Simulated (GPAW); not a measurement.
**Mo2C in GPAW: the effect of target pressure**

Mo2C:

```
Mo C
1.0
     3.05605    0.00000    0.00000
    -1.52802    2.64662    0.00000
     0.00000    0.00000    4.63896
Mo C
2 1
Cartesian
  1.5280 0.8822 3.4803
  0.0000 1.7644 1.1587
  0.0000 0.0000 2.3195
```

The cell comes from a database or a generator and needn't be the stable form of this composition.

Alike in all runs:

| Property | Result |
| --- | --- |
| Program | GPAW 26.7.0 |
| Task | relaxation of cell and atoms |
| Functional | PBEsol |
| Potentials or basis | PAW data sets generated in the run's folder for this functional |
| Cutoff | 800 eV |
| Basis | pw |
| k mesh | 7 × 7 × 4 |
| Occupations | fermi-dirac, width 0.05 eV |
| Spin | no spin polarisation |

Each run relaxes the cell or the atoms first.

```tsv
target pressure	target pressure	relaxed volume (Å³/atom)
0 GPa	-	12.24
2 GPa	2 GPa	12.15
5 GPa	5 GPa	12.03
10 GPa	10 GPa	11.84
20 GPa	20 GPa	11.51
30 GPa	30 GPa	?
```

**Question.** What does the run with target pressure 30 GPa give?

**Answer.** Relaxed volume 11.21 Å³/atom.

Worked out: In Murnaghan's law V^(-B') rises as a straight line in P. The other rows fit best with B' = 5.0, V0 = 12.24 Å³/atom and B0 = 278 GPa, which gives 11.23 Å³/atom at 30 GPa, against the run's 11.21.

Caveats: the real-space grid changes only in steps as the cell moves.

Time and hardware: 6 timed runs behind this (PBEsol cell relaxation; inputs of 3 atoms) needed 4.7 to 5.3 min of wall time each (median 4.9 min), on one thread of Intel Xeon at 2.5 GHz (Skylake/Cascade Lake). The hosts were shared with other jobs, which can slow a run.
